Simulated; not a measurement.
**Stress against strain in KCl**

```xyz
2
Lattice="0.0000 3.1561 3.1561 3.1561 0.0000 3.1561 3.1561 3.1561 0.0000" Properties=species:S:1:pos:R:3 pbc="T T T"
K     0.0000    0.0000    0.0000
Cl    3.1561    3.1561    3.1561
```

Atoms are numbered in the order listed.

The cell is a measured one (Crystallography Open Database entry 9003114); the temperature and pressure of the measurement aren't taken into account, and nothing was relaxed.

These are results of DFT, PBE, all-electron LAPW, scalar-relativistic, not measurements.

The runs use a Γ-centred 7×7×7 k mesh, Fermi–Dirac smearing of 0.03 eV, basis error target 1 meV/atom, no spin polarisation.

The strain is applied along the Cartesian axes of the cell as listed (the other components stay zero). Fractional coordinates are held (clamped ions).

σ is the change of stress from the unstrained cell, whose pressure is 0.58 GPa (positive in compression); in σ tension is positive, so slopes are stress–strain coefficients at that pressure.

Only quantities that a quadratic follows smoothly over the whole series are listed; rougher ones are left out.

```tsv
εxx = εyy	σzz (GPa)	σxx (GPa)
-0.0300	-0.45	-1.86
-0.0100	-0.14	-0.54
0.0000	0.00	0.00
0.0100	0.14	0.46
0.0200	0.27	0.86
0.0300	0.40	1.21
```

Question: Fit the series and read off the stiffness at zero strain.

Answer: Least-squares fits y = p0 + p1 x + p2 x² to the rows give σzz (GPa): p1 = 14.1, p2 = -30; σxx (GPa): p1 = 50.9, p2 = -360. So 2 C12 = 14 GPa and C11 + C12 = 51 GPa.

Question: One run, at εxx = εyy = -0.0200, is withheld. Predict its row.

Answer: The fits give -0.29, -1.17; the run gave -0.29, -1.15.

Timing: 7 timed runs behind this (inputs of 2 atoms) took 4.3 to 7.1 s of wall time each (median 5.1 s), on one thread of various Arm Neoverse and Intel Xeon processors. Launch command: `dft run input.yaml --threads 1 --pin off --max-ram 3072MiB --backend cpu --events-out ev --progress --plain --runs-dir out`. The hosts were shared, and the program was a development build.
